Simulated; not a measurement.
Computed with an electronic-structure code, DFT PBEsol, scalar-relativistic, plane waves, PAW.

Cutoff 420 eV; k points 10×10×8 on the computed 4-atom cell (Γ-centred); Gaussian smearing, width 0.10 eV; no spin polarisation.

```
Ba N F
1.0
     4.10820    0.00000    0.00000
     0.00000    4.10820    0.00000
     0.00000    0.00000    5.59876
Ba N F
2 1 1
Direct
  0.00000 0.00000 0.00000
  0.50000 0.51095 0.50000
  0.00000 0.00000 0.50000
  0.50000 0.50000 0.00000
```

Is this geometry at equilibrium? Which atom feels the largest force?

It isn't. Atom 1 (Ba) feels (0.00, 0.07, 0.00) eV/Å, 0.068 eV/Å in size.

Give all forces and the stress.

```tsv
atom	Fx	Fy	Fz
Ba1	0.000	0.068	0.000
Ba2	0.000	-0.045	0.000
N3	0.000	-0.044	0.000
F4	0.000	0.021	0.000
```
Stress (GPa, compression positive):
```
-3.08  0.00  0.00
 0.00 -3.09  0.00
 0.00  0.00 -4.36
```

The PBEsol single point behind this (4 atoms in its input) took 71 s on one thread (processor not recorded). The program was a development build.
